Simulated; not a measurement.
# LuAu: the change of pressure with volume scale

Periodic Kohn-Sham DFT of a crystal at fixed atoms, scaled to volume_scale times the given cell; pressure positive in compression, energy less spherical unpolarised free atoms, largest_vzz the field gradient of largest size among the nuclei. The results are calculated, by an electronic-structure code.

The cell before it is scaled or strained (space group Pm-3m, No. 221):
```
CELL_PARAMETERS angstrom
3.49660 0.00000 0.00000
0.00000 3.49660 0.00000
0.00000 0.00000 3.49660
ATOMIC_POSITIONS crystal
Lu 0.50000 0.50000 0.50000
Au 0.00000 0.00000 0.00000
```

Settings of every row: method frozen-core PAW; functional PBE; relativity scalar; k mesh 12x12x12; filling fermi-dirac; smearing width 0.05 eV; wave cutoff 420 eV; paw set soft_2.

Atom start moment: 0 on all atoms.

Limits: no spin-orbit coupling on heavy atoms; the cell comes from a prototype or a list of computed structures and needn't be the stable phase.

| row | volume scale | V (Å³/atom) | pressure (GPa) |
| --- | --- | --- | --- |
| 1 | 0.9405 | 20.103 | 10.919 |
| 2 | 0.98 | 20.948 | ? |
| 3 | 1 | 21.376 | 3.163 |
| 4 | 1.02 | 21.803 | 1.079 |
| 5 | 1.06 | 22.658 | -2.45 |

Question: what pressure should row 2 give?

Worked fit of pressure. Take u = (V_r/V)^(2/3) − 1 with V_r = 21.59 Å³ an atom, which is twice the finite (Eulerian) strain; such expansions in the strain, on which the Birch-Murnaghan equation of state is built, carry the rest volume and the bulk modulus. The shown rows have u = 0.04872, 0.00666, -0.00652, -0.03168. Least squares give pressure = 2.0893 + 158.232 × u + 472.05 × u² GPa; a straight line predicts inner rows, each left out in turn, worse (root mean square 0.48 against 0.0025 GPa). The rows lie off it by 0.000, -0.001, 0.001, 0.000. The pressure vanishes at u = -0.0138, or V = 22.04 Å³ an atom, and there the bulk modulus at fixed shape and fractions is B = −V dP/dV = (2/3)(1 + u) dP/du = 95.5 GPa. The withheld row has u = 0.02033, so the fit gives 2.0893 + 158.232 × (0.02033) + 472.05 × (0.02033)² = 5.501 GPa.

The calculation gave 5.491 GPa. The fit lies 0.010 GPa (0.075 % of the column's range) above it; its largest miss of a shown row is 0.001 GPa.

Time and hardware: 5 timed runs behind this (inputs of 2 atoms) took 7 to 15 s of wall time each (median 7.3 s), on one thread (processor not recorded). The program was a development build.
